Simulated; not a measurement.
# TiSi (Cmmm): further runs

The runs below take TiSi through band structure, single point, equation of state, with PBE, LDA, PBEsol.

All numbers are computed with an electronic-structure code; they aren't measurements. Logs are shortened: lines on timing, memory, paths and dates and some standing lists are left out, and cuts for length are marked.

### Step 1. Starting point

Symmetry: Cmmm, No. 65, orthorhombic system. The conventional cell has a = 3.632 Å, b = 4.235 Å, c = 3.804 Å, α = 90.00°, β = 90.00°, γ = 90.00°. Ti (site symmetry mmm) has 8 Si at 2.63 to 2.85 Å and 4 Ti at 2.79 Å as nearest neighbours. Around Si (site symmetry mmm) lie 8 Ti at 2.63 to 2.85 Å and 4 Si at 2.79 Å.

The cell comes from a database or a generator and needn't be the stable form of this composition.

### Step 2. Band structure, PBE

Input file input.yaml:

```yaml
crystal:
  lattice:
    - [1.816178, -2.117624, 0.0]
    - [1.816178, 2.117624, 0.0]
    - [0.0, 0.0, 3.803934]
  atoms:
    - { symbol: Ti, position: [0.5, 0.5, 0.0] }
    - { symbol: Si, position: [0.0, 0.0, 0.5] }
kpoints:
  mp_grid: { grid: [10, 10, 7] }
  band_path:
    path:
      - [0.0, 0.0, 0.0]
      - [0.4338904303, 0.4338904303, 0.0]
      - [0.0, 0.5, 0.0]
      - [0.0, 0.5, 0.5]
      - [0.4338904303, 0.4338904303, 0.5]
      - [0.0, 0.0, 0.5]
      - [0.0, 0.0, 0.0]
      - [-0.5, 0.5, 0.0]
    npoints: 8
scf:
  occupations: { method: fermi_dirac, width: 0.05 }
hamiltonian:
  xc: pbe
  pseudopotentials: { kind: all_electron, lapw: { basis_error: 0.001 } }
output:
  forces: true
  stress: true
  eigenvalues: true
```

Potentials or basis: all-electron LAPW, scalar-relativistic.

Started as:

```bash
dft run input.yaml --threads 1 --pin off --max-ram 3072MiB --backend cpu --events-out ev --progress --plain --runs-dir out
```

Output:

```text
Warning: RAYON_NUM_THREADS=1 ignored (pool sized by the plan → 1); use --threads N
LAPW: plane waves up to 7.930 Å⁻¹, error target 1.0e-3 eV per atom; small_component_spin mean_spin; Si in spheres of 1.235 Å, 12 of its electrons in bands, Dirac shells []; Ti in spheres of 1.395 Å, 12 of its electrons in bands, Dirac shells [] (how accurate: hamiltonian.pseudopotentials.lapw.basis_error, Limitations)
Engine: dft, x86_64-unknown-linux-gnu
Pseudopotentials: kind: all_electron
Pseudopotential: Ti, LAPW, valence charge 12, lapw/all_electron/scalar/gaussian/Ti, Koelling and Harmon's equation, gaussian nucleus
Pseudopotential: Si, LAPW, valence charge 12, lapw/all_electron/scalar/gaussian/Si, Koelling and Harmon's equation, gaussian nucleus
Functional definition: PBE
  parameter kappa = 0.804
  parameter beta = 0.06672455060314922
  exchange = pbe_x(kappa = kappa, mu = beta*pi^2/3)
  correlation = pbe_c(beta = beta)
Crystal: 2 atoms, lattice volume = 29.260 Å³
Basis set: ecut = 239.61003333343925 eV, 253 PW (Γ), exchange–correlation at level 2
Bands: 16, of which v1, the nominal top of the filled ones, is band 12 counted from 1 (11 counted from 0)
Symmetry: 8 space group operations
Space group: Cmmm (ITA 65), of the structure as read, at distance tolerance 3.1e-5 Å
k-points: 124 of 700
Non-local potential: Ti, projectors of the file, none
Non-local potential: Si, projectors of the file, none
Initial density: superposition of atomic densities (chi_scale 0.1, normalization cell, long waves kept (reshape's long-wave potential 0.00 eV rms))
Initial wavefunctions: plane waves of lowest kinetic energy (no species holds an atomic orbital)
Functional: x = pbe(κ = 0.804, μ = 0.2195149727645171), c = pbe(β = 0.06672455060314922)
iter 1 solved again at ethr=7.29e-4 eV; its pass at ethr=1.00e-1 eV (dr2=1.75e-1 eV) is discarded
SCF iter   1: F=—  HF=-31126.833129 eV  |F-HF|=—  |Δ(HF+E_count)|=         —  Δρ=2.35e-2  dr2=1.75e-1  ethr=7.29e-4  ⟨swp⟩=2.7  Hψ=14017  notcnv=0
preconditioner: auto → none  [metal: Δε(μ)=0.018 eV  Ē_g=6.351 eV  σ=0.050 eV  W_gap=0.09  n_scr=6 (ndim 8)  ℏωp=19.4 eV  f_vac=0.000  D(μ)=1.19/eV (n_scr^D=6)  sad-step TF]
SCF iter   2: F=—  HF=-31126.733453 eV  |F-HF|=—  |Δ(HF+E_count)|=   9.97e-2  Δρ=1.71e-2  dr2=2.03e-1  ethr=7.29e-4  ⟨swp⟩=2.5  Hψ=6287  notcnv=0  defer=1
SCF iter   3: F=—  HF=-31126.728992 eV  |F-HF|=—  |Δ(HF+E_count)|=   4.46e-3  Δρ=1.51e-2  dr2=1.43e-1  ethr=7.29e-4  ⟨swp⟩=3.0  Hψ=6915  notcnv=0
iter 4 solved again at ethr=1.43e-5 eV; its pass at ethr=5.95e-4 eV (dr2=3.43e-3 eV) is discarded
SCF iter   4: F=—  HF=-31126.672083 eV  |F-HF|=—  |Δ(HF+E_count)|=   5.69e-2  Δρ=3.46e-3  dr2=3.41e-3  ethr=1.43e-5  ⟨swp⟩=2.0  Hψ=10214  notcnv=0
SCF iter   5: F=—  HF=-31126.672134 eV  |F-HF|=—  |Δ(HF+E_count)|=         —  Δρ=5.30e-4  dr2=2.11e-4  ethr=1.42e-5  ⟨swp⟩=2.0  Hψ=5744  notcnv=0
the basis was enlarged: its passes take 389.5 KiB over the memory plan, 1 of 1 planned eigensolver slots
SCF iter   6: F=—  HF=-31126.672052 eV  |F-HF|=—  |Δ(HF+E_count)|=   8.13e-5  Δρ=6.77e-5  dr2=1.85e-6  ethr=8.81e-7  ⟨swp⟩=2.1  Hψ=5752  notcnv=0
SCF iter   7: F=-31126.672052 eV  HF=-31126.672052 eV  |F-HF|=1.09e-7  |Δ(HF+E_count)|=   4.86e-7  Δρ=1.13e-5  dr2=8.47e-8  ethr=7.69e-9  ⟨swp⟩=3.0  Hψ=6054  notcnv=0
SCF 1 converged in 7 iterations: F = -31126.672052 eV  dr2 = 8.47e-8
NSCF: frozen V_eff on 57 k-points
SCF converged after 7 iterations
Free energy (F): -31126.672052 eV
Harris-Foulkes:  -31126.672052 eV  (|F-HF|=1.09e-7)
Internal energy: -31126.663289 eV  (E = F + TS)
E sigma→0 (E₀):  -31126.667671 eV
Entropy (-TS):   -0.008762 eV (-4.381 meV/atom)
Fermi energy:    14.422809 eV
--- Per-component energies (eV) ---
  E_band       = -805.079964
  E_kinetic    = 31372.628353
  E_xc         = -1718.413053
  E_electrostatic = -60780.878590  (all electrons and nuclei)
  E_smearing   = -0.008762  (= −TS)
  E_closure    = 0.000000  (closes the sum)
  E_atoms      = -31113.477933  (free atoms, spherical and without spin; not in F)
  Σ components = -31126.672052   (vs F -31126.672052, Δ=0.00e0)
  Basis errors (estimates in eV, not in F): energy 1.2e-4 per atom: plane waves 8.0e-5 (4.1e-5 summed), levels above the bands 1.3e-34, relativity 7.9e-9, radial functions 4.3e-5, core shells 7.3e-8; eigenvalues (radial functions only) 1.4e-6; not estimated: angular momenta, meshes, grids; target (lapw.basis_error) 1.0e-3; muffin-tin radii Si 1.235 Å, Ti 1.395 Å
--- Forces (eV/Å), atoms counted from 1 ---
  atom   1  Ti     0.00000000     0.00000000     0.00000000
  atom   2  Si    -0.00000000     0.00000000     0.00000000
  max |Σ_I F_I| component: 1.97e-31 eV/Å
--- Stress (GPa, compression-positive) ---
       -0.318767       0.000000       0.000000
        0.000000      -0.081410       0.000000
        0.000000       0.000000       0.526122
  P = ⅓ Tr σ = 0.0420 GPa (0.420 kbar)
--- Band table (eV; the first three rows and the last of 124) ---
  k-point 0: bands = ["-119.7062", "-75.7860", "-75.7502", "-75.7023", "-42.2300", "-18.6434", "-18.2369", "-18.1291", "2.7371", "12.0593", "12.7798", "13.3207", "16.1164", "16.7926", "17.3619", "19.6265"]
  k-point 1: bands = ["-119.7062", "-75.7860", "-75.7502", "-75.7023", "-42.2297", "-18.6514", "-18.2366", "-18.1289", "2.9280", "10.8172", "13.3731", "13.6975", "15.8481", "16.6441", "17.3767", "20.1696"]
  k-point 2: bands = ["-119.7062", "-75.7860", "-75.7502", "-75.7023", "-42.2289", "-18.6694", "-18.2358", "-18.1282", "3.4366", "9.2640", "13.4967", "14.5174", "15.3920", "16.3630", "17.4096", "21.3933"]
  k-point 123: bands = ["-119.7057", "-75.7895", "-75.7526", "-75.7018", "-42.0946", "-18.6792", "-18.6082", "-18.5363", "9.6600", "10.3054", "11.1419", "11.7211", "16.0634", "16.6757", "17.7295", "18.5956"]
```

Wall time 12 s (1 thread of Intel Xeon Platinum 8488C (Sapphire Rapids), shared host); peak memory 0.43 GiB.

Results:

```
Free energy             : -31126.6721 eV
Pressure                : 0.0 GPa
Band gap along the path : none (metal or under the smearing width)
```

Levels at the corners of the path, in eV from the Fermi level:
```tsv
point	band 9	band 10	band 11	band 12	band 13	band 14	band 15	band 16
Γ	-11.69	-2.36	-1.64	-1.10	1.69	2.37	2.94	5.20
X	-5.85	-3.59	-2.79	-0.69	-0.69	-0.13	3.35	3.84
S	-7.60	-6.28	-2.82	-0.81	1.70	2.36	4.25	4.82
R	-7.88	-4.76	-2.59	-1.69	1.43	1.86	1.88	3.33
A	-4.69	-4.63	-3.64	-1.95	2.06	2.12	2.55	4.15
Z	-10.34	-6.45	-0.80	0.61	0.65	1.72	3.02	6.99
Γ	-11.69	-2.36	-1.64	-1.10	1.69	2.37	2.94	5.20
Y	-5.78	-3.72	-1.49	-1.22	-0.81	-0.27	2.89	3.17
```

### Step 3. Band structure, LDA

input.yaml, as its differences from that of step 2:

```diff
@@ -24,3 +24,3 @@
 hamiltonian:
-  xc: pbe
+  xc: lda
   pseudopotentials: { kind: all_electron, lapw: { basis_error: 0.001 } }
```

Potentials or basis: all-electron LAPW, scalar-relativistic.

Started as:

```bash
dft run input.yaml --threads 1 --pin off --max-ram 3072MiB --backend cpu --events-out ev --progress --plain --runs-dir out
```

Wall time 12 s (1 thread of Intel Xeon Platinum 8488C (Sapphire Rapids), shared host); peak memory 0.43 GiB.

It converged, with:

- Free energy: -31050.4743 eV
- Pressure: -7.8 GPa
- Band gap along the path: none (metal or under the smearing width)

Stress tensor (GPa, compression positive):
```
-8.47  0.00  0.00
 0.00 -7.56  0.00
 0.00  0.00 -7.51
```

Levels at the corners of the path, in eV from the Fermi level:
| point | band 8 | band 9 | band 10 | band 11 | band 12 | band 13 | band 14 | band 15 | band 16 |
| --- | --- | --- | --- | --- | --- | --- | --- | --- | --- |
| Γ | -32.27 | -11.60 | -2.35 | -1.56 | -1.09 | 1.67 | 2.32 | 2.88 | 5.18 |
| X | -32.66 | -5.82 | -3.51 | -2.74 | -0.71 | -0.69 | -0.14 | 3.29 | 3.86 |
| S | -32.28 | -7.54 | -6.21 | -2.80 | -0.81 | 1.63 | 2.32 | 4.28 | 4.89 |
| R | -32.28 | -7.84 | -4.66 | -2.49 | -1.67 | 1.41 | 1.79 | 1.84 | 3.29 |
| A | -32.69 | -4.67 | -4.59 | -3.63 | -1.93 | 2.09 | 2.12 | 2.60 | 4.12 |
| Z | -32.26 | -10.25 | -6.37 | -0.80 | 0.59 | 0.62 | 1.68 | 2.95 | 7.09 |
| Γ | -32.27 | -11.60 | -2.35 | -1.56 | -1.09 | 1.67 | 2.32 | 2.88 | 5.18 |
| Y | -32.65 | -5.76 | -3.63 | -1.42 | -1.22 | -0.83 | -0.28 | 2.81 | 3.19 |

### Step 4. Band structure, PBEsol

input.yaml, as its differences from that of step 3:

```diff
@@ -24,3 +24,3 @@
 hamiltonian:
-  xc: lda
+  xc: pbesol
   pseudopotentials: { kind: all_electron, lapw: { basis_error: 0.001 } }
```

Started as:

```bash
dft run input.yaml --threads 1 --pin off --max-ram 3072MiB --backend cpu --events-out ev --progress --plain --runs-dir out
```

It took 12 s on 1 thread of Intel Xeon Platinum 8488C (Sapphire Rapids), shared host; peak memory 0.43 GiB.

Results (log left out):

| Property | Result |
| --- | --- |
| Free energy | -31086.7739 eV |
| Pressure | -4.3 GPa |
| Band gap along the path | none (metal or under the smearing width) |

Stress tensor (GPa, compression positive):
```
-4.75  0.00  0.00
 0.00 -4.36  0.00
 0.00  0.00 -3.84
```

Levels at the corners of the path, in eV from the Fermi level:
```tsv
point	band 9	band 10	band 11	band 12	band 13	band 14	band 15	band 16
Γ	-11.66	-2.38	-1.61	-1.09	1.70	2.37	2.93	5.22
X	-5.83	-3.57	-2.78	-0.70	-0.69	-0.14	3.36	3.87
S	-7.57	-6.28	-2.81	-0.80	1.68	2.37	4.30	4.82
R	-7.85	-4.74	-2.56	-1.69	1.43	1.85	1.88	3.35
A	-4.67	-4.63	-3.65	-1.92	2.07	2.13	2.56	4.16
Z	-10.30	-6.45	-0.79	0.61	0.65	1.72	3.01	7.02
Γ	-11.66	-2.38	-1.61	-1.09	1.70	2.37	2.93	5.22
Y	-5.76	-3.69	-1.46	-1.24	-0.82	-0.27	2.89	3.20
```

### Step 5. Single point, LDA, 13.75 Å³/atom (volume scaled by 0.94)

Input file input.yaml:

```yaml
crystal:
  lattice:
    - [1.7791027398, -2.0743950539, 0.0]
    - [1.7791027398, 2.0743950539, 0.0]
    - [0.0, 0.0, 3.7262809049]
  atoms:
    - { symbol: Ti, position: [0.5, 0.5, 0.0] }
    - { symbol: Si, position: [0.0, 0.0, 0.5] }
kpoints:
  mp_grid: { grid: [10, 10, 7] }
scf:
  occupations: { method: fermi_dirac, width: 0.05 }
hamiltonian:
  xc: lda
  pseudopotentials: { kind: all_electron, lapw: { basis_error: 0.001 } }
output:
  forces: true
  stress: true
  eigenvalues: true
```

Started as:

```bash
dft run input.yaml --threads 1 --pin off --max-ram 3072MiB --backend cpu --events-out ev --progress --plain --runs-dir out
```

Run time: 10 s. Hardware: 1 thread of Intel Xeon Platinum 8488C (Sapphire Rapids), shared host; peak memory 0.43 GiB.

The run converged. Its results:

* Free energy: -31050.5155 eV
* Pressure: 0.7 GPa
* Band gap on the k mesh: none (metal or under the smearing width)

### Step 6. Single point, LDA, 14.04 Å³/atom (volume scaled by 0.96)

input.yaml, as its differences from that of step 5:

```diff
@@ -2,5 +2,5 @@
   lattice:
-    - [1.7791027398, -2.0743950539, 0.0]
-    - [1.7791027398, 2.0743950539, 0.0]
-    - [0.0, 0.0, 3.7262809049]
+    - [1.7916320451, -2.0890039511, 0.0]
+    - [1.7916320451, 2.0890039511, 0.0]
+    - [0.0, 0.0, 3.7525231843]
   atoms:
```

Potentials or basis: all-electron LAPW, scalar-relativistic.

Started as:

```bash
dft run input.yaml --threads 1 --pin off --max-ram 3072MiB --backend cpu --events-out ev --progress --plain --runs-dir out
```

Wall time 10 s (1 thread of Intel Xeon Platinum 8488C (Sapphire Rapids), shared host); peak memory 0.42 GiB.

The run converged. Its results:

```yaml
Free_energy: -31050.5124 eV
Pressure: -2.4 GPa
Band_gap_on_the_k_mesh: none (metal or under the smearing width)
```

### Step 7. Single point, LDA, 14.34 Å³/atom (volume scaled by 0.98)

input.yaml, as its differences from that of step 6:

```diff
@@ -2,5 +2,5 @@
   lattice:
-    - [1.7916320451, -2.0890039511, 0.0]
-    - [1.7916320451, 2.0890039511, 0.0]
-    - [0.0, 0.0, 3.7525231843]
+    - [1.8039885186, -2.1034113302, 0.0]
+    - [1.8039885186, 2.1034113302, 0.0]
+    - [0.0, 0.0, 3.7784034724]
   atoms:
```

Started as:

```bash
dft run input.yaml --threads 1 --pin off --max-ram 3072MiB --backend cpu --events-out ev --progress --plain --runs-dir out
```

Wall time 11 s (1 thread of Intel Xeon Platinum 8488C (Sapphire Rapids), shared host); peak memory 0.42 GiB.

The run converged. Its results:

- Free energy: -31050.4983 eV
- Pressure: -5.3 GPa
- Band gap on the k mesh: none (metal or under the smearing width)

### Step 8. Single point, LDA, 14.63 Å³/atom

input.yaml, as its differences from that of step 7:

```diff
@@ -2,5 +2,5 @@
   lattice:
-    - [1.8039885186, -2.1034113302, 0.0]
-    - [1.8039885186, 2.1034113302, 0.0]
-    - [0.0, 0.0, 3.7784034724]
+    - [1.816178, -2.117624, 0.0]
+    - [1.816178, 2.117624, 0.0]
+    - [0.0, 0.0, 3.803934]
   atoms:
```

Started as:

```bash
dft run input.yaml --threads 1 --pin off --max-ram 3072MiB --backend cpu --events-out ev --progress --plain --runs-dir out
```

Run time: 13 s. Hardware: 1 thread of Intel Xeon Platinum 8488C (Sapphire Rapids), shared host; peak memory 0.42 GiB.

Results (log left out):

| Property | Result |
| --- | --- |
| Free energy | -31050.4743 eV |
| Pressure | -7.8 GPa |
| Band gap on the k mesh | none (metal or under the smearing width) |

### Step 9. Single point, LDA, 14.92 Å³/atom (volume scaled by 1.02)

input.yaml, as its differences from that of step 8:

```diff
@@ -2,5 +2,5 @@
   lattice:
-    - [1.816178, -2.117624, 0.0]
-    - [1.816178, 2.117624, 0.0]
-    - [0.0, 0.0, 3.803934]
+    - [1.8282060194, -2.1316484087, 0.0]
+    - [1.8282060194, 2.1316484087, 0.0]
+    - [0.0, 0.0, 3.8291263501]
   atoms:
```

Potentials or basis: all-electron LAPW, scalar-relativistic.

Started as:

```bash
dft run input.yaml --threads 1 --pin off --max-ram 3072MiB --backend cpu --events-out ev --progress --plain --runs-dir out
```

Wall time 11 s (1 thread of Intel Xeon Platinum 8488C (Sapphire Rapids), shared host); peak memory 0.42 GiB.

Results (log left out):

| Item | Value |
| --- | --- |
| Free energy | -31050.4413 eV |
| Pressure | -10.2 GPa |
| Band gap on the k mesh | none (metal or under the smearing width) |

### Step 10. Single point, LDA, 15.22 Å³/atom (volume scaled by 1.04)

input.yaml, as its differences from that of step 9:

```diff
@@ -2,5 +2,5 @@
   lattice:
-    - [1.8282060194, -2.1316484087, 0.0]
-    - [1.8282060194, 2.1316484087, 0.0]
-    - [0.0, 0.0, 3.8291263501]
+    - [1.8400778197, -2.1454906694, 0.0]
+    - [1.8400778197, 2.1454906694, 0.0]
+    - [0.0, 0.0, 3.8539915036]
   atoms:
```

Started as:

```bash
dft run input.yaml --threads 1 --pin off --max-ram 3072MiB --backend cpu --events-out ev --progress --plain --runs-dir out
```

Wall time 11 s (1 thread of Intel Xeon Platinum 8488C (Sapphire Rapids), shared host); peak memory 0.42 GiB.

Results (log left out):

* Free energy: -31050.4002 eV
* Pressure: -12.3 GPa
* Band gap on the k mesh: none (metal or under the smearing width)

### Step 11. Single point, LDA, 15.51 Å³/atom (volume scaled by 1.06)

input.yaml, as its differences from that of step 10:

```diff
@@ -2,5 +2,5 @@
   lattice:
-    - [1.8400778197, -2.1454906694, 0.0]
-    - [1.8400778197, 2.1454906694, 0.0]
-    - [0.0, 0.0, 3.8539915036]
+    - [1.8517983766, -2.1591565835, 0.0]
+    - [1.8517983766, 2.1591565835, 0.0]
+    - [0.0, 0.0, 3.878539882]
   atoms:
```

Started as:

```bash
dft run input.yaml --threads 1 --pin off --max-ram 3072MiB --backend cpu --events-out ev --progress --plain --runs-dir out
```

Run time: 11 s. Hardware: 1 thread of Intel Xeon Platinum 8488C (Sapphire Rapids), shared host; peak memory 0.43 GiB.

Results (log left out):

```
Free energy            : -31050.3520 eV
Pressure               : -14.1 GPa
Band gap on the k mesh : none (metal or under the smearing width)
```

### Step 12. Equation of state, LDA

Potentials or basis: all-electron LAPW, scalar-relativistic.

This step only gathers the single runs of the series.

Results:

| Quantity | Value |
| --- | --- |
| Equilibrium volume | 13.82 Å³/atom |
| Bulk modulus at fixed shape and positions | 154 GPa |
| Pressure derivative of the bulk modulus | 4.0 |

Energy against volume, from the lowest point:
```tsv
volume (Å³/atom)	energy (meV/atom)
13.752	0.00
14.045	1.56
14.337	8.61
14.630	20.62
14.922	37.12
15.215	57.64
15.508	81.77
```

Caveat: the cell was scaled at fixed shape and fractional positions, which overstates the stiffness of a crystal with free parameters, most of all of layers and chains.

### Step 13. Summary

```tsv
task	level	cutoff (eV)	pressure (GPa)
band structure	PBE	240	0.0
band structure	LDA	239	-7.8
band structure	PBEsol	239	-4.3
equation of state	LDA	-	-
```

Alike in all rows: potentials or basis all-electron LAPW, scalar-relativistic; no spin polarisation; cell as given; k mesh 10 × 10 × 7; smearing fermi-dirac 0.05 eV; basis error allowed 0.001 eV/atom.

The pressure there spans -7.8 GPa (LDA) to 0.0 GPa (PBE); a positive pressure means that this level wants a larger cell, a negative one a smaller.

Caveats: the cell was scaled at fixed shape and fractional positions, which overstates the stiffness of a crystal with free parameters, most of all of layers and chains (some runs).

Compare energies only between runs with the same functional and basis.
